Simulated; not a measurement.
Starting structure, Ti put at a top S site (SnS2, P-3m1 (No. 164), (0 0 1) face):

```xyz
7
Lattice="3.6697 0.0000 0.0000 -1.8349 3.1781 0.0000 0.0000 0.0000 27.7562" Properties=species:S:1:pos:R:3 pbc="T T T"
S     0.0000    2.1187    8.5000
Sn    0.0000    0.0000    9.9781
S     1.8349    1.0594   11.4563
S     0.0000    2.1187   14.3120
Sn    0.0000    0.0000   15.7912
S     1.8349    1.0594   17.2729
Ti    1.8349    1.0594   19.9329
```

These are results of DFT PBE+D3(BJ), scalar-relativistic, plane waves, PAW, not measurements. Plane waves to 420 eV, a k mesh through Γ of 9×9×1 on the computed 7-atom cell and Gaussian smearing (0.05 eV); collinear spin from starting moments 0 0 0 0 0 0 2 μB. A dipole correction removes the field between periodic images along c.

Atoms 1, 2, 3 (counted from 1) are held. The cell is fixed. Force threshold 0.03 eV/Å.

| step | E − E_final (eV) | largest force (eV/Å) |
| --- | --- | --- |
| 1 | 0.564 | 2.039 |
| 2 | 0.266 | 1.399 |
| 3 | 0.045 | 0.940 |
| 4 | 0.002 | 0.203 |
| 5 | 0.000 | 0.026 |
| 6 | 0.000 | 0.026 |

Question: What is the final structure?

Answer:
```
CELL_PARAMETERS angstrom
3.66974 0.00000 0.00000
-1.83487 3.17809 0.00000
0.00000 0.00000 27.75621
ATOMIC_POSITIONS crystal
S 0.33333 0.66667 0.30624
Sn 0.00000 0.00000 0.35949
S 0.66667 0.33333 0.41275
S 0.33333 0.66667 0.51495
Sn 0.00000 0.00000 0.56753
S 0.66667 0.33333 0.63237
Ti 0.66667 0.33333 0.71111
```

The end is the local minimum or symmetric point that this start leads to.

Cost: 1 run of about 3.8 core-minutes, on AMD EPYC 9R45 (Zen 5) (shared hosts).